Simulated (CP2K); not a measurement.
# SiC (Moissanite) (P6_3mc) in CP2K: notebook, part 2 of 2

CP2K 2026.2.

### Step 3. Atomic charges, PBE

Contents of sic_charges.inp:

```
&GLOBAL
  PROJECT sic_charges
  RUN_TYPE ENERGY_FORCE
  PRINT_LEVEL LOW
&END GLOBAL
&FORCE_EVAL
  METHOD QS
  STRESS_TENSOR ANALYTICAL
  &DFT
    BASIS_SET_FILE_NAME BASIS_MOLOPT
    POTENTIAL_FILE_NAME GTH_POTENTIALS
    &MGRID
      CUTOFF 450
      REL_CUTOFF 60
      NGRIDS 5
    &END MGRID
    &QS
      METHOD GPW
      EPS_DEFAULT 1.0E-9
    &END QS
    &KPOINTS
      SCHEME MONKHORST-PACK 10 10 5
      GAMMA_CENTERED T
      SYMMETRY T
      SYMMETRY_BACKEND SPGLIB
    &END KPOINTS
    &SCF
      SCF_GUESS ATOMIC
      EPS_SCF 1.0E-6
      MAX_SCF 100
      ADDED_MOS 8
      CHOLESKY OFF
      EPS_EIGVAL 1.0E-7
      &DIAGONALIZATION ON
        ALGORITHM STANDARD
      &END DIAGONALIZATION
      &MIXING ON
        METHOD BROYDEN_MIXING
        ALPHA 0.4
        BETA 1.5
        NBUFFER 8
      &END MIXING
      &SMEAR ON
        METHOD FERMI_DIRAC
        ELECTRONIC_TEMPERATURE [K] 580.226
      &END SMEAR
    &END SCF
    &XC
      &XC_FUNCTIONAL
        &GGA_X_PBE
        &END GGA_X_PBE
        &GGA_C_PBE
        &END GGA_C_PBE
      &END XC_FUNCTIONAL
    &END XC
    &PRINT
      &KPOINTS ON
      &END KPOINTS
      &MULLIKEN ON
      &END MULLIKEN
      &MO ON
        ENERGIES T
        OCCUPATION_NUMBERS T
        &EACH
          QS_SCF 0
        &END EACH
        ADD_LAST NUMERIC
      &END MO
      &LOWDIN ON
      &END LOWDIN
      &HIRSHFELD ON
        SHAPE_FUNCTION GAUSSIAN
      &END HIRSHFELD
      &VORONOI ON
        VORONOI_RADII UNITY
      &END VORONOI
    &END PRINT
  &END DFT
  &SUBSYS
    &CELL
      ABC 3.0760000000 3.0760000000 5.0480000000
      ALPHA_BETA_GAMMA 90.0000000000 90.0000000000 120.0000000004
      PERIODIC XYZ
    &END CELL
    &COORD
      Si  1.5380000002 0.8879647139 2.5240000000
      Si  -0.0000000002 1.7759294281 0.0000000000
      C   1.5380000002 0.8879647139 4.4674800000
      C   -0.0000000002 1.7759294281 1.9434800000
    &END COORD
    &KIND Si
      BASIS_SET SZV-MOLOPT-SR-GTH-q4
      POTENTIAL GTH-PBE-q4
    &END KIND
    &KIND C
      BASIS_SET SZV-MOLOPT-SR-GTH-q4
      POTENTIAL GTH-PBE-q4
    &END KIND
    &PRINT
      &ATOMIC_COORDINATES ON
      &END ATOMIC_COORDINATES
      &CELL ON
      &END CELL
    &END PRINT
  &END SUBSYS
  &PRINT
    &FORCES ON
    &END FORCES
    &STRESS_TENSOR ON
    &END STRESS_TENSOR
  &END PRINT
&END FORCE_EVAL
```

Potentials or basis: GTH_POTENTIALS Si GTH-PBE-q4, C GTH-PBE-q4; SZV-MOLOPT-SR-GTH basis.

Launch:

```
$ OMP_NUM_THREADS=1 cp2k.psmp -i sic_charges.inp -o sic_charges.out
```

sic_charges.out:

```text

 CP2K| version string:                                       CP2K version 2026.2
 CP2K| Input file name                                           sic_charges.inp

 GLOBAL| Force Environment number                                              1
 GLOBAL| Basis set file name                                        BASIS_MOLOPT
 GLOBAL| Potential file name                                      GTH_POTENTIALS
 GLOBAL| MM Potential file name                                     MM_POTENTIAL
 GLOBAL| Coordinate file name                                      __STD_INPUT__
 GLOBAL| Method name                                                        CP2K
 GLOBAL| Project name                                                sic_charges
 GLOBAL| Run type                                                   ENERGY_FORCE
 GLOBAL| FFT library                                                       FFTW3
[... 8 lines left out ...]
 GLOBAL| CPU model name                                                  UNKNOWN

 CELL| Volume [angstrom^3]:                                            41.364011
 CELL| Vector a [angstrom]:       3.076     0.000     0.000   |a| =     3.076000
 CELL| Vector b [angstrom]:      -1.538     2.664     0.000   |b| =     3.076000
 CELL| Vector c [angstrom]:       0.000     0.000     5.048   |c| =     5.048000
 CELL| Angle (b,c), alpha [degree]:                                    90.000000
 CELL| Angle (a,c), beta  [degree]:                                    90.000000
 CELL| Angle (a,b), gamma [degree]:                                   120.000000
 CELL| Numerically orthorhombic:                                              NO
 CELL| Periodicity                                                           XYZ

 CELL_REF| Volume [angstrom^3]:                                        41.364011
 CELL_REF| Vector a [angstrom     3.076     0.000     0.000   |a| =     3.076000
 CELL_REF| Vector b [angstrom    -1.538     2.664     0.000   |b| =     3.076000
 CELL_REF| Vector c [angstrom     0.000     0.000     5.048   |c| =     5.048000
 CELL_REF| Angle (b,c), alpha [degree]:                                90.000000
 CELL_REF| Angle (a,c), beta  [degree]:                                90.000000
 CELL_REF| Angle (a,b), gamma [degree]:                               120.000000
 CELL_REF| Numerically orthorhombic:                                          NO
 CELL_REF| Periodicity                                                       XYZ
[... 10 lines left out ...]

  Total number of            - Atomic kinds:                                   2
                             - Atoms:                                          4
                             - Shell sets:                                     4
[... 462 lines left out ...]
 MO| Band gap:            0.336248 a.u.          9.149771 eV

 [... the levels of further k-points ...]

 !-----------------------------------------------------------------------------!
                     Mulliken Population Analysis

 #  Atom  Element  Kind  Atomic population                           Net charge
       1     Si       1          3.587247                              0.412753
       2     Si       1          3.587247                              0.412753
       3     C        2          4.412753                             -0.412753
       4     C        2          4.412753                             -0.412753
 # Total charge                             16.000000                  0.000000

 !-----------------------------------------------------------------------------!

 !-----------------------------------------------------------------------------!
                           Hirshfeld Charges

  #Atom  Element  Kind  Ref Charge     Population                    Net charge
      1       Si     1       4.000          3.921                         0.079
      2       Si     1       4.000          3.921                         0.079
      3       C      2       4.000          4.079                        -0.079
      4       C      2       4.000          4.079                        -0.079

  Total Charge                                                           -0.000
 !-----------------------------------------------------------------------------!

 VORONOI| Collecting electron density from MPI ranks and sending to library...
 VORONOI| Voronoi integration finished.

 LOWDIN POPULATION ANALYSIS

 #  Atom  Element  Kind  Atomic population                           Net charge
       1     Si       1          3.564699                              0.435301
       2     Si       1          3.564285                              0.435715
       3     C        2          4.437378                             -0.437378
       4     C        2          4.433638                             -0.433638
 # Total charge                             16.000000                 -0.000000

 ENERGY| Total FORCE_EVAL ( QS ) energy [hartree]            -19.092370115924020

 FORCES| Atomic forces [hartree/bohr]
 FORCES|   Atom     x               y               z               |f|
 FORCES|      1  9.66751490E-09 -4.93558053E-08  2.65987428E-02   2.65987428E-02
 FORCES|      2 -9.66759062E-09  4.93559573E-08  2.65987529E-02   2.65987529E-02
 FORCES|      3  3.76141492E-08 -3.99154330E-08 -2.66105968E-02   2.66105968E-02
 FORCES|      4 -3.76144273E-08  3.99151135E-08 -2.66105984E-02   2.66105984E-02
 FORCES| Sum    -3.53810902E-13 -1.67497277E-13 -2.36993966E-05
 FORCES| Total atomic force                                       2.36993966E-05

 STRESS| Analytical stress tensor [bar]
 STRESS|                        x                   y                   z
 STRESS|      x        2.16406714392E+05  -1.49467192872E-01   1.99138348503E-06
 STRESS|      y       -1.49467192872E-01   2.16406756394E+05  -2.68855714150E-06
 STRESS|      z        1.99138348503E-06  -2.68855714150E-06   1.89795169647E+05
 STRESS| 1/3 Trace                                             2.07536213478E+05
 STRESS| Determinant                                           8.88846368393E+15

 STRESS| Eigenvectors and eigenvalues of the analytical stress tensor [bar]
 STRESS|                        1                   2                   3
 STRESS| Eigenvalues   1.89795169647E+05   2.16406584458E+05   2.16406886328E+05
 STRESS|      x          -0.000000000075      0.754697967238     -0.656072387962
 STRESS|      y           0.000000000101      0.656072387962      0.754697967238
 STRESS|      z           1.000000000000     -0.000000000010     -0.000000000125
```

What came out:

- Free energy: -519.5298 eV
- Pressure: 20.8 GPa
- Largest force: 1.368 eV/Å
- Band gap on the k mesh: 6.07 eV, indirect (least direct gap 6.10 eV)
- Mulliken charges: Si +0.41; C -0.41 e
- Hirshfeld charges: Si +0.08; C -0.08 e
- Voronoi charges: Si +1.15, +1.16; C -1.16, -1.15 e

Forces on the atoms (eV/Å):
```
Si   0.000  0.000  1.368
Si   0.000  0.000  1.368
C    0.000  0.000 -1.368
C    0.000  0.000 -1.368
```

Caveat: Hirshfeld charges from Gaussian shapes aren't those from atomic densities; a minimal basis gives rough bond lengths, pressures and levels; Mulliken charges move with the basis; an odd mesh through Γ misses points on the zone boundary, where band edges often lie; the basis of atomic orbitals isn't converged, which shifts pressures, moduli and gaps; forces of over 1 eV/Å show positions far from the minimum, so gaps and moduli don't describe the material at rest.

### Step 4. Atomic charges, PBE

sic_charges.inp, as its differences from that of step 3:

```diff
@@ -30,3 +30,3 @@
       MAX_SCF 100
-      ADDED_MOS 8
+      ADDED_MOS 14
       CHOLESKY OFF
@@ -91,3 +91,3 @@
     &KIND Si
-      BASIS_SET SZV-MOLOPT-SR-GTH-q4
+      BASIS_SET DZVP-MOLOPT-SR-GTH-q4
       POTENTIAL GTH-PBE-q4
@@ -95,3 +95,3 @@
     &KIND C
-      BASIS_SET SZV-MOLOPT-SR-GTH-q4
+      BASIS_SET DZVP-MOLOPT-SR-GTH-q4
       POTENTIAL GTH-PBE-q4
```

Potentials or basis: GTH_POTENTIALS Si GTH-PBE-q4, C GTH-PBE-q4; DZVP-MOLOPT-SR-GTH basis.

Launch:

```
$ OMP_NUM_THREADS=1 cp2k.psmp -i sic_charges.inp -o sic_charges.out
```

The run converged. Its results:

- Free energy: -524.9380 eV
- Pressure: 2.8 GPa
- Largest force: 0.774 eV/Å
- Band gap on the k mesh: 2.55 eV, indirect (least direct gap 4.11 eV)
- Mulliken charges: Si +0.42; C -0.42 e
- Hirshfeld charges: Si +0.09; C -0.09 e
- Voronoi charges: Si +1.25; C -1.25 e

Forces in eV/Å, atoms in the order of the input:
```
Si   0.000  0.000  0.774
Si   0.000  0.000  0.774
C    0.000  0.000 -0.774
C    0.000  0.000 -0.774
```

Stress tensor (GPa, compression positive):
```
4.13 0.00 0.00
0.00 4.13 0.00
0.00 0.00 0.02
```

Levels at points of the mesh, in eV from the valence-band top:
```tsv
k point	band 4	band 5	band 6	band 7	band 8	band 9	band 10	band 11	band 12	band 13
(0.00, 0.00, 0.00)	-1.57	-1.57	-0.30	-0.30	0.00	4.83	6.55	6.55	6.63	7.88
(0.00, 0.50, 0.00)	-6.58	-5.46	-3.56	-3.28	-1.49	2.62	4.25	7.22	7.41	9.91
```

Caveat: Hirshfeld charges from Gaussian shapes aren't those from atomic densities; Mulliken charges move with the basis; an odd mesh through Γ misses points on the zone boundary, where band edges often lie; the basis of atomic orbitals isn't converged, which shifts pressures, moduli and gaps.

### Step 5. Atomic charges, PBE

sic_charges.inp, as its differences from that of step 4:

```diff
@@ -9,4 +9,4 @@
   &DFT
-    BASIS_SET_FILE_NAME BASIS_MOLOPT
-    POTENTIAL_FILE_NAME GTH_POTENTIALS
+    BASIS_SET_FILE_NAME BASIS_MOLOPT_UZH
+    POTENTIAL_FILE_NAME POTENTIAL_UZH
     &MGRID
@@ -91,3 +91,3 @@
     &KIND Si
-      BASIS_SET DZVP-MOLOPT-SR-GTH-q4
+      BASIS_SET DZVP-MOLOPT-PBE-GTH-q4
       POTENTIAL GTH-PBE-q4
@@ -95,3 +95,3 @@
     &KIND C
-      BASIS_SET DZVP-MOLOPT-SR-GTH-q4
+      BASIS_SET DZVP-MOLOPT-PBE-GTH-q4
       POTENTIAL GTH-PBE-q4
```

Potentials or basis: POTENTIAL_UZH Si GTH-PBE-q4, C GTH-PBE-q4; DZVP-MOLOPT-PBE-GTH basis.

Launch:

```
$ OMP_NUM_THREADS=1 cp2k.psmp -i sic_charges.inp -o sic_charges.out
```

sic_charges.out:

```text

 CP2K| version string:                                       CP2K version 2026.2
 CP2K| Input file name                                           sic_charges.inp

 GLOBAL| Force Environment number                                              1
 GLOBAL| Basis set file name                                    BASIS_MOLOPT_UZH
 GLOBAL| Potential file name                                       POTENTIAL_UZH
 GLOBAL| MM Potential file name                                     MM_POTENTIAL
 GLOBAL| Coordinate file name                                      __STD_INPUT__
 GLOBAL| Method name                                                        CP2K
 GLOBAL| Project name                                                sic_charges
 GLOBAL| Run type                                                   ENERGY_FORCE
 GLOBAL| FFT library                                                       FFTW3
[... 8 lines left out ...]
 GLOBAL| CPU model name                                                  UNKNOWN

 CELL| Volume [angstrom^3]:                                            41.364011
 CELL| Vector a [angstrom]:       3.076     0.000     0.000   |a| =     3.076000
 CELL| Vector b [angstrom]:      -1.538     2.664     0.000   |b| =     3.076000
 CELL| Vector c [angstrom]:       0.000     0.000     5.048   |c| =     5.048000
 CELL| Angle (b,c), alpha [degree]:                                    90.000000
 CELL| Angle (a,c), beta  [degree]:                                    90.000000
 CELL| Angle (a,b), gamma [degree]:                                   120.000000
 CELL| Numerically orthorhombic:                                              NO
 CELL| Periodicity                                                           XYZ

[... 590 lines left out ...]
      2       Si     1       4.000          3.915                         0.085
      3       C      2       4.000          4.085                        -0.085
      4       C      2       4.000          4.085                        -0.085

  Total Charge                                                           -0.000
 !-----------------------------------------------------------------------------!

 VORONOI| Collecting electron density from MPI ranks and sending to library...
 VORONOI| Voronoi integration finished.

 LOWDIN POPULATION ANALYSIS

 #  Atom  Element  Kind  Atomic population                           Net charge
       1     Si       1          3.660155                              0.339845
       2     Si       1          3.667642                              0.332358
       3     C        2          4.337420                             -0.337420
       4     C        2          4.334784                             -0.334784
 # Total charge                             16.000000                  0.000000

 ENERGY| Total FORCE_EVAL ( QS ) energy [hartree]            -19.288057390458203

 FORCES| Atomic forces [hartree/bohr]
 FORCES|   Atom     x               y               z               |f|
 FORCES|      1 -5.32429435E-10  1.16934167E-07  1.50636689E-02   1.50636689E-02
 FORCES|      2  4.89247354E-10 -1.18476073E-07  1.50636786E-02   1.50636787E-02
 FORCES|      3  2.10686390E-08 -6.16881847E-08 -1.50696994E-02   1.50696994E-02
 FORCES|      4 -2.10254025E-08  6.32299767E-08 -1.50697185E-02   1.50697185E-02
 FORCES| Sum     5.44874244E-14 -1.13982473E-13 -1.20703277E-05
 FORCES| Total atomic force                                       1.20703277E-05

 STRESS| Analytical stress tensor [bar]
 STRESS|                        x                   y                   z
 STRESS|      x        4.49198203125E+04  -1.23468804409E-01  -1.64816962734E-04
 STRESS|      y       -1.23468804409E-01   4.49207063976E+04  -1.89641489664E-02
 STRESS|      z       -1.64816962734E-04  -1.89641489664E-02   1.38135472348E+03
 STRESS| 1/3 Trace                                             3.04072938112E+04
 STRESS| Determinant                                           2.78733908411E+12

 STRESS| Eigenvectors and eigenvalues of the analytical stress tensor [bar]
 STRESS|                        1                   2                   3
 STRESS| Eigenvalues   1.38135472347E+03   4.49198034298E+04   4.49207232804E+04
 STRESS|      x           0.000000003787      0.990780623850     -0.135476032578
 STRESS|      y           0.000000435563      0.135476032578      0.990780623850
 STRESS|      z           1.000000000000     -0.000000062760     -0.000000431035
```

What came out:

```
Free energy            : -524.8547 eV
Pressure               : 3.0 GPa
Largest force          : 0.775 eV/Å
Band gap on the k mesh : 2.71 eV, indirect (least direct gap 4.33 eV)
Mulliken charges       : Si +0.65; C -0.65 e
Hirshfeld charges      : Si +0.09; C -0.09 e
Voronoi charges        : Si +1.24; C -1.24 e
```

Forces in eV/Å, atoms in the order of the input:
```
Si   0.000  0.000  0.775
Si   0.000  0.000  0.775
C    0.000  0.000 -0.775
C    0.000  0.000 -0.775
```

Caveat: Hirshfeld charges from Gaussian shapes aren't those from atomic densities; Mulliken charges move with the basis; an odd mesh through Γ misses points on the zone boundary, where band edges often lie; the basis of atomic orbitals isn't converged, which shifts pressures, moduli and gaps.

### Step 6. Atomic charges, PBE

sic_charges.inp, as its differences from that of step 5:

```diff
@@ -9,3 +9,3 @@
   &DFT
-    BASIS_SET_FILE_NAME BASIS_MOLOPT_UZH
+    BASIS_SET_FILE_NAME BASIS_ccGRB_UZH
     POTENTIAL_FILE_NAME POTENTIAL_UZH
@@ -91,3 +91,3 @@
     &KIND Si
-      BASIS_SET DZVP-MOLOPT-PBE-GTH-q4
+      BASIS_SET ccGRB-D-q4
       POTENTIAL GTH-PBE-q4
@@ -95,3 +95,3 @@
     &KIND C
-      BASIS_SET DZVP-MOLOPT-PBE-GTH-q4
+      BASIS_SET ccGRB-D-q4
       POTENTIAL GTH-PBE-q4
```

Potentials or basis: POTENTIAL_UZH Si GTH-PBE-q4, C GTH-PBE-q4; ccGRB-D basis.

Launch:

```
$ OMP_NUM_THREADS=1 cp2k.psmp -i sic_charges.inp -o sic_charges.out
```

Results (log left out):

* Free energy: -524.0191 eV
* Pressure: 10.7 GPa
* Largest force: 0.814 eV/Å
* Band gap on the k mesh: 2.54 eV, indirect (least direct gap 4.21 eV)
* Mulliken charges: Si +0.86; C -0.86 e
* Hirshfeld charges: Si +0.10; C -0.10 e
* Voronoi charges: Si +1.28; C -1.28 e

Forces on the atoms (eV/Å):
```
Si   0.000  0.000  0.814
Si   0.000  0.000  0.814
C    0.000  0.000 -0.814
C    0.000  0.000 -0.814
```

Stress tensor (GPa, compression positive):
```
12.68  0.00  0.00
 0.00 12.68  0.00
 0.00  0.00  6.75
```

Levels at points of the mesh, in eV from the valence-band top:
```
           k point  band 5  band 6  band 7  band 8  band 9  band 10  band 11  band 12
(0.00, 0.00, 0.00)   -1.68   -0.31   -0.31    0.00    4.84     6.29     6.33     6.33
(0.00, 0.50, 0.00)   -5.64   -3.76   -3.42   -1.64    2.57     4.28     7.09     7.28
```

Caveat: Hirshfeld charges from Gaussian shapes aren't those from atomic densities; Mulliken charges move with the basis; an odd mesh through Γ misses points on the zone boundary, where band edges often lie; the basis of atomic orbitals isn't converged, which shifts pressures, moduli and gaps.

### Step 7. Overview

| task | level | potentials or basis | cell | smearing | EPS_DEFAULT | ADDED_MOS | cutoff radius of the dispersion sum (A) | hirshfeld SHAPE_FUNCTION | VORONOI_RADII | gap on the mesh (eV) | pressure (GPa) | largest force (eV/Å) |
| --- | --- | --- | --- | --- | --- | --- | --- | --- | --- | --- | --- | --- |
| electron localisation function | PBEsol+D3(BJ) | POTENTIAL_UZH Si GTH-PBE-q4, C GTH-PBE-q4; TZVP-MOLOPT-PBE-GTH basis | atoms moved at random, drawn with an rms of 0.05 Å | fermi-dirac 0.02 eV | 1.0E-10 | [14] | 20 | - | - | 2.25 | -1.4 | 1.52 |
| atomic charges | PBE | GTH_POTENTIALS Si GTH-PBE-q4, C GTH-PBE-q4; SZV-MOLOPT-SR-GTH basis | as given | fermi-dirac 0.05 eV | 1.0E-9 | [8] | - | GAUSSIAN | UNITY | 6.07 | 20.8 | 1.37 |
| atomic charges | PBE | GTH_POTENTIALS Si GTH-PBE-q4, C GTH-PBE-q4; DZVP-MOLOPT-SR-GTH basis | as given | fermi-dirac 0.05 eV | 1.0E-9 | [14] | - | GAUSSIAN | UNITY | 2.55 | 2.8 | 0.77 |
| atomic charges | PBE | POTENTIAL_UZH Si GTH-PBE-q4, C GTH-PBE-q4; DZVP-MOLOPT-PBE-GTH basis | as given | fermi-dirac 0.05 eV | 1.0E-9 | [14] | - | GAUSSIAN | UNITY | 2.71 | 3.0 | 0.77 |
| atomic charges | PBE | POTENTIAL_UZH Si GTH-PBE-q4, C GTH-PBE-q4; ccGRB-D basis | as given | fermi-dirac 0.05 eV | 1.0E-9 | [14] | - | GAUSSIAN | UNITY | 2.54 | 10.7 | 0.81 |

Alike in all rows: no spin polarisation; k mesh 10 × 10 × 5.

Caveats: an odd mesh through Γ misses points on the zone boundary, where band edges often lie; the basis of atomic orbitals isn't converged, which shifts pressures, moduli and gaps; the potentials were made for another functional, which shifts forces and pressure (some runs); a minimal basis gives rough bond lengths, pressures and levels (some runs); forces of over 1 eV/Å show positions far from the minimum, so gaps and moduli don't describe the material at rest (some runs).

Total energies depend on the potentials used, so only differences within one code and one set of settings carry meaning.
